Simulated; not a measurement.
The elements of this relaxed crystal are hidden behind letters.

```
lattice vectors (Å)
   4.0377    0.0000    0.0000
   0.0000    4.0377    0.0000
   0.0000    0.0000    4.0377
fractional positions
X 0.0000 0.0000 0.0000
Z 0.5000 0.5000 0.5000
Q 0.5000 0.5000 0.0000
Q 0.5000 0.0000 0.5000
Q 0.0000 0.5000 0.5000
```

All numbers below come from an electronic-structure code, DFT PBE, scalar-relativistic, plane waves, PAW. The final run on the 5-atom cell used 420 eV, a Γ-centred 10×10×10 mesh, 0.10 eV smearing and collinear spin.

| Property | Result |
| --- | --- |
| Space group | Pm-3m (No. 221) |
| Conventional cell | a = 4.038 Å |
| Volume per atom | 13.17 Å³ |
| Density | 7.22 g/cm³ |
| Energy over the elements | −1.74 eV/atom |
| Gap on the 10×10×10 mesh of the 5-atom cell | 0 eV (a metal) |
| Net moment per atom | 0.36 μB |

Energies are uncorrected and count from the elements' standard states at the same level.

Problem. X is an s-block element of period 6, Z is a d-block element of period 5 and Q is a p-block element of period 2. Which elements are they?

Solution. X = Ba, Z = Ru, Q = O, so the formula is BaRuO3, here in the cubic perovskite type. Density times volume gives a mean mass of 7.22 × 13.17/1.6605 = 57.3 u per atom, and this set has 57.3 u. Ba is surrounded by 12 O at 2.86 Å and 8 Ru at 3.50 Å; Ru is surrounded by 6 O at 2.02 Å and 8 Ba at 3.50 Å; O has 2 Ru at 2.02 Å, 4 Ba at 2.86 Å and 8 O at 2.86 Å. Other sets within the hints have nearly the same mass, so mass alone doesn't settle it; this one was computed.

Another magnetic order may lie lower. A later test with randomly moved atoms came back to the same energy, though modes that don't fit the test's cell weren't probed.

Wall-clock times with 5 atoms in the input, where recorded: PBE single point, 3.4 s; PBE cell relaxation (2 runs), 8.8 to 50 s each. They ran on one thread of Intel Xeon 6975P-C (Granite Rapids). Launch command: `dft run input.yaml --threads 1 --pin off --max-ram 2560MiB --backend cpu --events-out ev --progress --plain --runs-dir out`. This isn't a like-for-like benchmark. The hosts were shared, so the times are rough. The program was a development build.
